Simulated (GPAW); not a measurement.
The system is Te2Pd (Merenskyite).

```xyz
3
Lattice="4.0365 0.0000 0.0000 -2.0183 3.4957 0.0000 0.0000 0.0000 5.1262" Properties=species:S:1:pos:R:3 pbc="T T T"
Te    2.0183    1.1652    3.8446
Te    0.0000    2.3305    1.2815
Pd    0.0000    0.0000    0.0000
```

```yaml
Program: GPAW 26.7.0
Task: relaxation of cell and atoms
Functional: PBE
Potentials_or_basis: GPAW PAW data sets (gpaw-data 1.2.1)
Cutoff: 600 eV
Basis: pw
k_mesh: 6 × 6 × 4
Occupations: fermi-dirac, width 0.05 eV
Spin: no spin polarisation
```

At the start: pressure 6.2 GPa; volume 24.11 Å³/atom.

**Question.** Where does the relaxation end?

**Answer.** Over 8 steps the energy falls by 36.8 meV/atom and the volume is 25.23 Å³/atom (+4.6 %); space group P-3m1 (No. 164, to 0.05 Å).

Step by step:
```
step  energy change (eV)  largest force (eV/Å)  pressure (GPa)  volume (Å³)
   1              0.0000                0.9137            6.20        72.33
   2             -0.0525                0.6521            4.28        73.30
   3             -0.1091                0.1051            0.32        75.66
   4             -0.1099                0.0425           -0.10        75.94
   5             -0.1100                0.0294           -0.16        75.96
   6             -0.1102                0.0049           -0.21        75.93
   7             -0.1104                0.0095           -0.15        75.81
   8             -0.1104                0.0085           -0.05        75.69
```

Final structure:
```
Te Pd
1.0
     4.09662    0.00000    0.00000
    -2.04831    3.54778    0.00000
     0.00000    0.00000    5.20775
Te Pd
2 1
Cartesian
  2.0483 1.1826 3.8468
  0.0000 2.3652 1.3610
  0.0000 0.0000 0.0000
```

Caveat: the real-space grid changes only in steps as the cell moves.

The PBE cell relaxation behind this (3 atoms in its input) needed 3.5 min (wall time) on one thread of Arm Neoverse V2. The host was shared with other jobs, which can slow a run.
